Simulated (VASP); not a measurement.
The system is In2Te3.

```
Te In
1.0
    -2.23709    6.70678    3.22436
     2.23709   -6.70678    3.22436
     2.23709    6.70678   -3.22436
Te In
3 2
Direct
  0.37098 0.02343 0.34755
  0.97318 0.97318 0.00000
  0.67588 0.02343 0.65245
  0.07875 0.24005 0.83869
  0.40136 0.24005 0.16131
```

The cell is a database's computed one.

Base run:

| Property | Result |
| --- | --- |
| Program | VASP 6.6.1 |
| Functional | LDA |
| Potentials or basis | VASP PAW LDA potentials, release 64 (Te, In_d) |
| Cutoff | 520 eV |
| k mesh | 8 × 8 × 8 |
| Occupations | gaussian, width 0.02 eV |
| Spin | no spin polarisation |

Its results: pressure -2.9 GPa; largest force 0.203 eV/Å.

Task: The run is repeated on the same cell with these changes: functional from LDA to PBEsol; potentials or basis from VASP PAW LDA potentials, release 64 (Te, In_d) to VASP PAW PBE potentials, release 64 (Te, In_d). What comes out?

Result: Pressure -1.8 GPa; largest force 0.094 eV/Å.

Caveats: the PAW data sets were made with another functional, which shifts forces and pressure a little (some runs).

Wall-clock times with 5 atoms in the input: PBEsol band structure, 15 min; LDA band structure, 19 min. They ran on 2 MPI ranks of Intel Xeon Platinum 8488C (Sapphire Rapids). Launch command: `mpirun -np 2 vasp_std > vasp.out`. Each time covers all that its run computed. The hosts were shared with other jobs, which can slow a run.
